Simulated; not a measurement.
A 5-atom cell of RbCaH3 started from a crystallographic database with hydrogen sites as listed, relaxed with r2SCAN in a PAW code. The symmetry is Pm-3m (No. 221, cubic); conventional cell a = 4.517 Å, 18.43 Å³ an atom. Around Rb lie 12 H at 3.19 Å; around Ca lie 6 H at 2.26 Å; around H lie 2 Ca at 2.26 Å and 4 Rb at 3.19 Å.

The axes x, y and z are those of this cell:
```xyz
5
Lattice="4.5165 0.0000 0.0000 0.0000 4.5165 0.0000 0.0000 0.0000 4.5165" Properties=species:S:1:pos:R:3 pbc="T T T"
Rb    0.0000    0.0000    0.0000
Ca    2.2583    2.2583    2.2583
H     0.0000    2.2583    2.2583
H     2.2583    0.0000    2.2583
H     2.2583    2.2583    0.0000
```

Unstrained: PBE gives a direct gap of 3.267 eV at M. r2SCAN gives a direct gap of 3.770 eV at M. HSE06 gives a direct gap of 4.457 eV at M. Meshes: PBE 6×6×6, r2SCAN 6×6×6, HSE06 4×4×4. Strains are changes of length per length. After each strain the atoms were relaxed again with r2SCAN within the symmetry that the strain leaves, so tilts or polar shifts that break it weren't tested; points keep the names that they have in the unstrained zone. No spin polarisation and no zero-point or thermal motion.

(1) Estimate what epitaxial +2.56 % in the xy plane, free normal strain -0.99 % does to the gap.

(2) Estimate what isotropic +1.31 % on every length does to the gap.

(3) One strain changed the r2SCAN stress by xx +0.19, yy +1.03, zz +0.19 GPa (compression positive) and the gap by -0.025 eV (PBE), -0.025 eV (r2SCAN), -0.023 eV (HSE06). Which kind of strain was it, and roughly how large?

## Answers

(1) PBE: the gap goes from 3.267 to 3.265 eV (-0.002 eV); the edges move from M to M → M [(1/2, 1/2, 0)]; the M points, equivalent before, split by 43 meV, and the valence top lies at those like (0, 1/2, 1/2); least and direct gap lie within 0.04 eV, so its kind isn't settled. r2SCAN: the gap goes from 3.770 to 3.768 eV (-0.002 eV). HSE06: the gap goes from 4.457 to 4.437 eV (-0.020 eV); the edges move from M to M → M [(1/2, 1/2, 0)]; the M points, equivalent before, split by 46 meV, and the valence top lies at those like (0, 1/2, 1/2); least and direct gap lie within 0.04 eV, so its kind isn't settled. The r2SCAN energy rises by 4.5 meV an atom.

(2) PBE: the gap goes from 3.267 to 3.292 eV (+0.025 eV). r2SCAN: the gap goes from 3.770 to 3.793 eV (+0.023 eV). HSE06: the gap goes from 4.457 to 4.473 eV (+0.016 eV). The r2SCAN energy rises by 2.3 meV an atom.

(3) Uniaxial -1.72 % along y, other directions held. The pattern of the stress gives the kind; the size needs the stiffness, so it is an estimate.

The meshes of the hybrids are coarse, so their gaps aren't converged to the digits shown.

Wall times with 5 atoms in the input: PBE single point (4 runs), 0.86 to 1.4 s each; r2SCAN single point (4 runs), 2.1 to 3.8 s each; HSE06 single point (4 runs), 16 to 22 s each. They ran on 4 threads of Arm Neoverse V1. Launch command: `dft run input.yaml --threads 4 --pin off --max-ram 4608MiB --backend cpu --events-out ev --progress --plain --runs-dir out`. The times give a sense of scale, and aren't a controlled comparison. The hosts were shared, so the times are rough. The program was a development build.
